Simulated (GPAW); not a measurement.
# CuPt (R-3m) in GPAW: notebook, part 2 of 2

GPAW 26.7.0.

### Step 3. Phonons, PBE

File run.py:

```python
import json
import numpy as np
from ase import Atoms
from ase.constraints import FixSymmetry
from ase.io import read, write
from ase.optimize import BFGS
from phonopy import Phonopy
from phonopy.structure.atoms import PhonopyAtoms
from gpaw import GPAW, PW

atoms = read('POSCAR')

calc = GPAW(mode=PW(510),
            xc='PBE',
            kpts={'size': (8, 8, 8), 'gamma': True},
            occupations={'name': 'fermi-dirac', 'width': 0.05},
            nbands=26,
            convergence={'density': 1e-06, 'eigenstates': 1e-09},
            maxiter=150,
            txt='gpaw.txt')
atoms.calc = calc
atoms.set_constraint(FixSymmetry(atoms))
BFGS(atoms, trajectory='relax.traj', logfile='-').run(fmax=0.005, steps=40)
atoms.set_constraint()
energy = atoms.get_potential_energy()
forces = atoms.get_forces()
stress = atoms.get_stress()
calc.write('gs.gpw')
write('result.traj', atoms)
print('Cell:', atoms.cell.cellpar().round(4))
print(atoms.get_scaled_positions().round(5))

def force_constants(scale):
    unit = PhonopyAtoms(symbols=atoms.get_chemical_symbols(), cell=atoms.cell[:] * scale**(1 / 3),
                        scaled_positions=atoms.get_scaled_positions())
    ph = Phonopy(unit, supercell_matrix=np.diag([1, 1, 1]), primitive_matrix=np.eye(3), symprec=1e-4)
    ph.generate_displacements(distance=0.01)
    forces = []
    for i, sc in enumerate(ph.supercells_with_displacements):
        a = Atoms(sc.symbols, cell=sc.cell, scaled_positions=sc.scaled_positions, pbc=True)
        c = GPAW(mode=PW(510),
                 xc='PBE',
                 kpts={'size': (8, 8, 8), 'gamma': True},
                 occupations={'name': 'fermi-dirac', 'width': 0.05},
                 nbands=26,
                 convergence={'density': 1e-06, 'eigenstates': 1e-09},
                 maxiter=150,
                 txt=f'disp-{scale:.3f}-{i:02d}.txt')
        a.calc = c
        f = a.get_forces()
        forces.append(f - f.mean(axis=0))
        print(f'displacement {i}: drift', f.mean(axis=0).round(5), flush=True)
    ph.forces = forces
    ph.produce_force_constants()
    ph.symmetrize_force_constants()
    return ph

qpoints = [[0.0, 0.0, 0.0]]
results = {}
for scale in [1.0]:
    ph = force_constants(scale)
    ph.run_qpoints(qpoints)
    nu = ph.qpoints.frequencies * 33.35641  # THz to cm^-1
    results[f'{scale:.3f}'] = nu.tolist()
    for qp, f in zip(qpoints, nu):
        print(scale, np.round(qp, 4), f.round(2))
json.dump(results, open('phonons.json', 'w'))
```

File POSCAR:

```
CuPt
1.0
    1.3622969706      0.7865225227      4.2444549900
   -1.3622969706      0.7865225227      4.2444549900
    0.0000000000     -1.5730450454      4.2444549900
Pt Cu
1 1
Direct
    0.5000000000      0.5000000000      0.5000000000
    0.0000000000      0.0000000000      0.0000000000
```

Potentials or basis: GPAW PAW data sets (gpaw-data 1.2.1), pw.

On the command line:

```console
$ OMP_NUM_THREADS=1 python run.py
```

gpaw.txt:

```text
__  _  _
 | _ |_)|_||  |
 |__||  | ||/\| - 26.7.0

Input parameters:
  mode=PW(ecut=510.0),
  convergence={'density': 1e-06, 'eigenstates': 1e-09},
  kpts=MonkhorstPack(size=(8, 8, 8), gamma=True),
  maxiter=150,
  nbands=26,
  occupations=Occupations(name='fermi-dirac', width=0.05),
  xc=XC(name='PBE')

Diagonalizing LCAO Hamiltonian
Converting LCAO to pw mode

       Pt

       Cu

Atoms  # Å, Bohr magnetons
|   | symbol |        x |        y |        z |    initial magnetic moments |
|---|--------|----------|----------|----------|-----------------------------|
| 0 |     Pt | 0.000000 | 0.000000 | 6.366682 | ( 0.0000,  0.0000,  0.0000) |
| 1 |     Cu | 0.000000 | 0.000000 | 0.000000 | ( 0.0000,  0.0000,  0.0000) |

Unit cell  # Å
| periodic |         x |         y |        z |  lengths |    angles |
|----------|-----------|-----------|----------|----------|-----------|
|      yes |  1.362297 |  0.786523 | 4.244455 | 4.526574 | 35.029996 |
|      yes | -1.362297 |  0.786523 | 4.244455 | 4.526574 | 35.029996 |
|      yes | -0.000000 | -1.573045 | 4.244455 | 4.526574 | 35.029996 |

Number of symmetries: 12
Symmetry operations  # r_c * U_cc + t_c -> r_c
|    | kind |            matrix            |
|----|------|------------------------------|
|  0 |  E   |  1, 0, 0,  0, 1, 0,  0, 0, 1 |
|  1 |  σ   |  1, 0, 0,  0, 0, 1,  0, 1, 0 |
|  2 |  σ   |  0, 1, 0,  1, 0, 0,  0, 0, 1 |
|  3 |  C3  |  0, 1, 0,  0, 0, 1,  1, 0, 0 |
|  4 |  C3  |  0, 0, 1,  1, 0, 0,  0, 1, 0 |
|  5 |  σ   |  0, 0, 1,  0, 1, 0,  1, 0, 0 |
|  6 |  C2  |  0, 0,-1,  0,-1, 0, -1, 0, 0 |
|  7 |  S6  |  0, 0,-1, -1, 0, 0,  0,-1, 0 |
|  8 |  S6  |  0,-1, 0,  0, 0,-1, -1, 0, 0 |
|  9 |  C2  |  0,-1, 0, -1, 0, 0,  0, 0,-1 |
| 10 |  C2  | -1, 0, 0,  0, 0,-1,  0,-1, 0 |
| 11 |  i   | -1, 0, 0,  0,-1, 0,  0, 0,-1 |

BZ-sampling:
  Number of BZ points: 512
  Number of IBZ points: 65

  Monkhorst-Pack size: [8, 8, 8]
  Monkhorst-Pack shift: [0.0625, 0.0625, 0.0625]

K-points  # in reciprocal-cell coordinates
|     |                                coordinates |     weight |
|-----|--------------------------------------------|------------|
|   0 | (  0.00000000,   0.00000000,   0.00000000) | 0.00195312 |
|   1 | (  0.12500000,   0.00000000,  -0.12500000) | 0.01171875 |
|   2 | (  0.12500000,   0.00000000,   0.00000000) | 0.01171875 |
|   3 | (  0.12500000,   0.12500000,  -0.12500000) | 0.01171875 |
|   4 | (  0.12500000,   0.12500000,   0.00000000) | 0.01171875 |
|   5 | (  0.12500000,   0.12500000,   0.12500000) | 0.00390625 |
|   6 | (  0.25000000,  -0.12500000,  -0.12500000) | 0.01171875 |
|   7 | (  0.25000000,   0.00000000,  -0.25000000) | 0.01171875 |
|   8 | (  0.25000000,   0.00000000,  -0.12500000) | 0.02343750 |
|   9 | (  0.25000000,   0.00000000,   0.00000000) | 0.01171875 |
| ... |                                            |            |
|  64 | (  0.50000000,   0.50000000,   0.50000000) | 0.00195312 |

[... 70 lines left out ...]
    |    d |        |      22.172 |    1.058 |

    Using partial waves for Cu as LCAO basis

Reference energy: -545396.814609  # eV

eigensolver:
  PPCG
  Converge bands: occupied
  niter=2

density mixing:
  MSR1-Mixer
  Pratt-step length: 0.05
  Maximum mixing coefficient: 0.75
  Old densities: 10
  SVD Regularization: 0.005
  Good broyden scale: 1.0
  Trust region scale: 1.0
  Backstep threshold: 4.0
  History deletion threshold: 6.0
  Fourier metric: weight=20.0, sigma=0.015

occupation numbers:
  Fermi-Dirac:
    width: 0.0500  # eV

poisson solver:
  ecut: 4080.0  # eV

xc functional:
  name: PBE with 2 nearest neighbor stencil

convergence criteria:
- Maximum integral of absolute [dens]ity change: 1e-06 electrons / valence electron
- Maximum integral of absolute [eigenst]ate change: 1e-09 eV^2 / valence electron
- Maximum [total energy] change in last 3 cyles: 0.0005 eV / valence electron
maximum number of iterations: 150

SCF iterations
|iter     | |      energy | eigst |  dens |
|---------|-|-------------|-------|-------|
|iter:   1| |  -11.715063 | +0.02 |       |
|iter:   2| |  -11.188162 | -2.68 | -1.05 |
|iter:   3| |  -10.558380 | -2.42 | -1.14 |
|iter:   4| |  -10.403801 | -2.75 | -1.47 |
|iter:   5| |  -10.386585 | -3.76 | -2.01 |
|iter:   6| |  -10.380796 | -3.59 | -2.24 |
|iter:   7| |  -10.380803c| -4.66 | -2.75 |
|iter:   8| |  -10.380897c| -4.79 | -3.02 |
|iter:   9| |  -10.380910c| -6.46 | -3.80 |
|iter:  10| |  -10.380911c| -7.45 | -4.35 |
|iter:  11| |  -10.380911c| -9.43c| -4.87 |
|iter:  12| |  -10.380911c| -9.62c| -5.53 |
|iter:  13| |  -10.380911c|-10.17c| -6.27c|

Converged in 13 steps
Energy contributions relative to reference atoms: (reference = -545396.814609)

Energy contributions:
  Kinetic:         -13.700189
  Coulomb:           9.601055
  Zero:             -0.470460
  External:          0.000000
  Xc:               -5.803856
  Entropy:          -0.014923
  Spinorbit:         0.000000
  ----------------------------
  Free energy:     -10.388373
  Extrapolated:    -10.380911

dipole moment: (-0.000000, 0.000000, -27.548982)  # |e|*Ang

Fermi level: 9.858
Eigenvalues  # (at kpt = [0.000, 0.000, 0.000])
| band index |      eig [eV] | occ [0-2] |
|------------|---------------|-----------|
|          0 |       -42.545 |     2.000 |
|        ... |               |           |
|          6 |         6.327 |     2.000 |
|          7 |         7.174 |     2.000 |
|          8 |         7.174 |     2.000 |
|          9 |         7.372 |     2.000 |
|         10 |         8.210 |     2.000 |
|         11 |         8.210 |     2.000 |
[... 8 lines left out ...]
|         20 |        33.252 |     0.000 |
|         21 |        33.252 |     0.000 |
|        ... |               |           |
|         25 |        35.301 |     0.000 |

No gap
No difference between direct/indirect transitions

Forces  # eV/Ang
|        x |        y |        z |
|----------|----------|----------|
| -0.00000 |  0.00000 | -0.00000 |  # Pt   0
|  0.00000 | -0.00000 | -0.00000 |  # Cu   1

Stress tensor  # eV/Ang^3
|         x |         y |         z |
|-----------|-----------|-----------|
| -0.036518 |  0.000000 |  0.000000 |
|  0.000000 | -0.036518 |  0.000000 |
|  0.000000 |  0.000000 | -0.037480 |

# Writing to gs.gpw (mode='')
```

disp-1.000-00.txt:

```text
__  _  _
 | _ |_)|_||  |
 |__||  | ||/\| - 26.7.0

Input parameters:
  mode=PW(ecut=510.0),
  convergence={'density': 1e-06, 'eigenstates': 1e-09},
  kpts=MonkhorstPack(size=(8, 8, 8), gamma=True),
  maxiter=150,
  nbands=26,
[... 204 lines left out ...]
|          7 |         7.174 |     2.000 |
|          8 |         7.174 |     2.000 |
|          9 |         7.372 |     2.000 |
|         10 |         8.210 |     2.000 |
|         11 |         8.210 |     2.000 |
[... 8 lines left out ...]
|         20 |        33.252 |     0.000 |
|         21 |        33.252 |     0.000 |
|        ... |               |           |
|         25 |        35.302 |     0.000 |

No gap
No difference between direct/indirect transitions

Forces  # eV/Ang
|        x |        y |        z |
|----------|----------|----------|
| -0.00733 | -0.00423 | -0.10261 |  # Pt   0
|  0.00733 |  0.00423 |  0.10257 |  # Cu   1
```

What came out:

```yaml
Free_energy: -10.3884 eV
Pressure_after_relaxing: 5.9 GPa
Band_gap_on_the_k_mesh: none (metal or under the smearing width)
Highest_phonon_frequency_at_Γ: 249 cm⁻¹
```

Final structure:
```cif
data_structure
_symmetry_space_group_name_H-M 'P 1'
_symmetry_Int_Tables_number 1
_cell_length_a 4.5266
_cell_length_b 4.5266
_cell_length_c 4.5266
_cell_angle_alpha 35.030
_cell_angle_beta 35.030
_cell_angle_gamma 35.030
_cell_volume 27.29
loop_
_atom_site_label
_atom_site_type_symbol
_atom_site_fract_x
_atom_site_fract_y
_atom_site_fract_z
_atom_site_occupancy
Pt1 Pt 0.50000 0.50000 0.50000 1
Cu1 Cu 0.00000 0.00000 0.00000 1
```

Phonon frequencies in cm⁻¹ (negative: imaginary):
```
              q point        frequencies
(0.000, 0.000, 0.000)  0 0 0 118 118 249
```

Caveat: the cell is more than 3 GPa from zero pressure, which shifts response properties; with these Cu and Au data sets, volumes or pressures lay over 1.5 % or 2 GPa off other programs in two to four cells of ten; the cutoff is short for stress and forces, so pressures can be off by a GPa or more; the program warned that so skewed a cell can give wrong results. The run has no spin-orbit coupling, so splittings on Pt are missing.
